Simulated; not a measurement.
## What is wrong with this input? (GeSbTe3)

Someone meant to compute GeSbTe3 with PBEsol, plane waves and PAW and wrote this input.

```yaml
crystal:
  lattice:
    - [2.1034800504, 1.2144447733, 9.8714625907]
    - [-2.1034800504, 1.2144447733, 9.8714625907]
    - [0.0, -2.4288895466, 9.8714625907]
  atoms:
    - { symbol: Ge, position: [0.597823, 0.597823, 0.597823] }
    - { symbol: Sb, position: [0.3977, 0.3977, 0.3977] }
    - { symbol: Te, position: [0.99836, 0.99836, 0.99836] }
    - { symbol: Te, position: [0.792575, 0.792575, 0.792575] }
    - { symbol: Te, position: [0.213543, 0.213543, 0.213543] }
basis:
  ecutwfc: 420
kpoints:
  mp_grid: { grid: [12, 12, 12] }
hamiltonian:
  xc: pbesol
scf:
  occupations: { method: gaussian, width: 0.1 }
output:
  forces: true
  stress: true
  eigenvalues: true
magnetization:
  spin_orbit: true
```

Command:

```bash
dft run input.yaml --threads 1 --pin off --max-ram 2560MiB --backend cpu --events-out ev --progress --plain --runs-dir out
```

Output, shortened:

```text
Error: inconsistent input (magnetization.spin_orbit, magnetization.noncollinear): true requires noncollinear: true — spin–orbit coupling acts on 2-spinor wavefunctions; set both flags
```

Task: What is the cause?
A. Two atoms' positions swapped
B. Lattice vectors in bohr read as angstrom
C. Too few SCF iterations allowed
D. An unconverged density accepted at the iteration limit
E. Spin-orbit coupling without non-collinear spin

Result: E. The coupling acts on two-component spinors. The cure is the spin-orbit key removed, as no coupling was intended (to keep it, non-collinear spin must be switched on).

Mended input, as a difference:

```diff
-magnetization:
-  spin_orbit: true
```

With the mended input the run converges and gives a pressure of -2.42 GPa, a largest force of 0.202 eV/Å, no gap.

The mended run took 84 s on 1 thread of Oxide Virtual Turin-like Processor (Zen 5), with other jobs on the host, peak memory 1.1 GiB.